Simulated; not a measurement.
How much do the gradients of BaTiO3 with Sr replacing Ba depend on the method?

Cell: a supercell of BaTiO3 (cubic perovskite type, Pm-3m) built from a measured structure from the Crystallography Open Database (COD), with the ions relaxed around the defect (PBE).

Space group Pm-3m (No. 221); a = 8.0120 Å.

```csv
site,Wyckoff,site symmetry,x,y,z
Sr,1a,m-3m,0.0000,0.0000,0.0000
Ba2,3d,4/mm.m,0.0000,0.0000,0.5000
Ba4,3c,4/mm.m,0.0000,0.5000,0.5000
Ba8,1b,m-3m,0.5000,0.5000,0.5000
Ti,8g,.3m,0.7511,0.7511,0.7511
O17,12i,m.m2,0.0000,0.7527,0.7527
O21,12j,m.m2,0.5000,0.7509,0.7509
```

One atom of each set is listed.

First run. All values are calculated (DFT, PBE, plane waves and PAW, scalar-relativistic, 420 eV cutoff, Γ-centred 3×3×3 k-points, Fermi–Dirac smearing 0.01 eV), not measured.

```json
{"site": "Sr", "V_zz (10²¹ V/m²)": "0.00", "η": "–"}
{"site": "Ba2", "V_zz (10²¹ V/m²)": "-0.49", "η": "0.00"}
{"site": "Ba4", "V_zz (10²¹ V/m²)": "-1.12", "η": "0.00"}
{"site": "Ti", "V_zz (10²¹ V/m²)": "-0.17", "η": "0.00"}
{"site": "O17", "V_zz (10²¹ V/m²)": "2.44", "η": "0.17"}
{"site": "O21", "V_zz (10²¹ V/m²)": "2.60", "η": "0.02"}
```

Second run. The same atoms and settings, except that the functional is r2SCAN and the cutoff is 500 eV.

Problem. What does the second run give?

Solution. 

```csv
site,V_zz,η,change of V_zz
Sr,0.00,–,0.00
Ba2,-0.55,0.00,-0.06
Ba4,-1.17,0.00,-0.05
Ti,-0.18,0.00,-0.01
O17,2.83,0.18,+0.39
O21,3.00,0.03,+0.40
```

The largest change of V_zz is on O21, from 2.60 to 3.00. In per cent, |V_zz| changes by +5 on Ba, +15 to +16 on O (all sites that start above 0.5). Other sites without a gradient aren't listed.

The defect repeats with the cell of 40 atoms, so it feels its images: sites between two images don't show the values beside a lone defect, and zeros or small values of η there can come from the images' arrangement. O carries a gradient in the pure host already, so the values there aren't the defect's effect alone. The relaxation keeps the site symmetry m-3m of the start, so the impurity can't leave its site; a start off the site could end lower. This high-symmetry form of BaTiO3 is unstable when cold, to polar off-centring of Ti. The symmetry of the cell holds that distortion back, wholly or in part, and it would change the field gradients, the more the larger the distortion. Without spin–orbit coupling (the program notes it for Ba) the gradients can shift by some per cent, and by up to a factor of two, as the program warns.

Timing: of two timed runs behind this (inputs of 40 atoms), the shorter took 1.9 min of wall time and the longer 2.2 min, on one thread of Arm Neoverse V1. Launch command: `dft run input.yaml --threads 1 --pin off --max-ram 3072MiB --backend cpu --events-out ev --progress --plain --runs-dir out`. The machines were shared with other jobs. The program was a development build.
